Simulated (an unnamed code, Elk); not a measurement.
# Spin–orbit splittings in ZrO$_{2}$

```yaml
crystal:
  lattice:
    - [3.59610, 0.00000, 0.00000]
    - [0.00000, 3.59610, 0.00000]
    - [0.00000, 0.00000, 5.17700]
  atoms:
    - { symbol: Zr, position: [0.00000, 0.00000, 0.00000] }
    - { symbol: Zr, position: [0.50000, 0.50000, 0.50000] }
    - { symbol: O, position: [0.00000, 0.50000, 0.20300] }
    - { symbol: O, position: [0.00000, 0.50000, 0.70300] }
    - { symbol: O, position: [0.50000, 0.00000, 0.29700] }
    - { symbol: O, position: [0.50000, 0.00000, 0.79700] }
```

Atom numbers follow the list: Zr1, Zr2, O3, O4, O5, O6.

The cell comes from COD entry 2300612, which wasn't checked; take it as a given geometry.

Levels of theory: DFT, PBE, all-electron APW+lo, Dirac cores, scalar-relativistic bands (Elk 11.2.3 with local patches); DFT, PBE, all-electron APW+lo, Dirac cores, scalar-relativistic bands with second-variational spin-orbit coupling (Elk 11.2.3 with local patches).

Numerical set-up: a Γ-centred 6×6×4 k mesh, Fermi–Dirac smearing of 0.0136 eV, R·Kmax = 7.5 on the mean sphere radius, lmax = 10, no spin polarisation; the unnamed code's LAPW agrees with Elk's plain run of this crystal within 0.15 eV in the gap (where the two part, Elk's levels and gaps are left out).

Levels between -6 and 4 eV, each run counted from its own valence-band top. Scalar levels are listed once for both spins; with the coupling every spinor state is counted. Levels near the edges of the range can cross them.

At Γ (0.000, 0.000, 0.000) the scalar-relativistic levels are -5.01, -4.68, -4.54 (×2), -2.47 (×2), -1.29 (×2), -0.55, -0.12 (×3). What are they with spin–orbit coupling?

-5.01 (×2), -4.68 (×2), -4.55 (×2), -4.54 (×2), -2.51 (×2), -2.42 (×2), -1.29 (×2), -1.28 (×2), -0.55 (×2), -0.15 (×2), -0.11 (×2), -0.11 (×2).

At Z (0.000, 0.000, 0.500) the scalar-relativistic levels are -3.93 (×2), -3.74 (×2), -3.15 (×2), -2.67 (×2), -0.51 (×2), -0.03 (×2). What are they with spin–orbit coupling?

-3.93 (×4), -3.74 (×4), -3.15 (×4), -2.68 (×4), -0.51 (×4), -0.04 (×4).

Without the coupling the gap is 4.02 eV, indirect from the line M (0.5, 0.5, 0)–Γ to Γ. And with it?

4.02 eV, indirect from the line M (0.5, 0.5, 0)–Γ to Γ.

Wall time of the runs with 6 atoms in the input: unnamed code, 33 s on 2 threads of Intel Xeon 6975P-C (Granite Rapids). The hosts were shared with other jobs. The unnamed code was a development build.
